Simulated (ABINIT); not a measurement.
Runs of ABINIT 10.8.3 (patched build) on MnPd. Symmetry: P4/mmm, No. 123, tetragonal system. The conventional cell has a = 2.877 Å, b = 2.877 Å, c = 3.585 Å, α = 90.00°, β = 90.00°, γ = 90.00°. Pd (site symmetry 4/mmm) has 8 Mn at 2.71 Å and 4 Pd at 2.88 Å as nearest neighbours. Mn (site symmetry 4/mmm) has 8 Pd at 2.71 Å and 4 Mn at 2.88 Å as nearest neighbours. 

```csv
level,potentials or basis,k mesh,cutoff (eV),fine-grid cutoff,mesh quality,gap on the mesh (eV),pressure (GPa),moment (μB)
PBEsol,JTH PAW PBE v2.0,5 × 5 × 5,707,1306.15 eV,coarse,none,-3.5,4.45
LDA,JTH PAW LDA v2.0,4 × 4 × 3,626,1224.51 eV,coarse,none,-,3.96
LDA,JTH PAW LDA v2.0,5 × 5 × 5,626,1224.51 eV,coarse,none,-,4.38
PBEsol,JTH PAW PBE v2.0,4 × 4 × 3,707,1306.15 eV,coarse,none,(b),(a)
LDA,JTH PAW LDA v2.0,7 × 7 × 6,626,1224.51 eV,not flagged,none,-,4.38
```

Alike in all rows: task single point; spin collinear, ferromagnetic start; cell as given; smearing fermi-dirac 0.05 eV.

Question: Estimate the missing entries.

Answer: (a) 4.17; (b) -4.9.

Caveats: some runs use coarse meshes; the PAW data sets were made with another functional, which shifts forces and pressure a little (some runs).

A k mesh can miss the band edges, and the runs leave out spin-orbit coupling on Pd.

A gap of «none» marks a metal or a gap under the smearing width.

Runs at the PBE level aren't shown here.

Wall-clock times with 2 atoms in the input: LDA single point (3 runs), 23 to 77 s each; PBEsol single point (2 runs), 51 to 63 s each. They ran on one thread of Intel Xeon Platinum 8488C (Sapphire Rapids). Launch command: `abinit run.abi > log 2>&1`. This isn't a like-for-like benchmark. The hosts were shared with other jobs, which can slow a run.
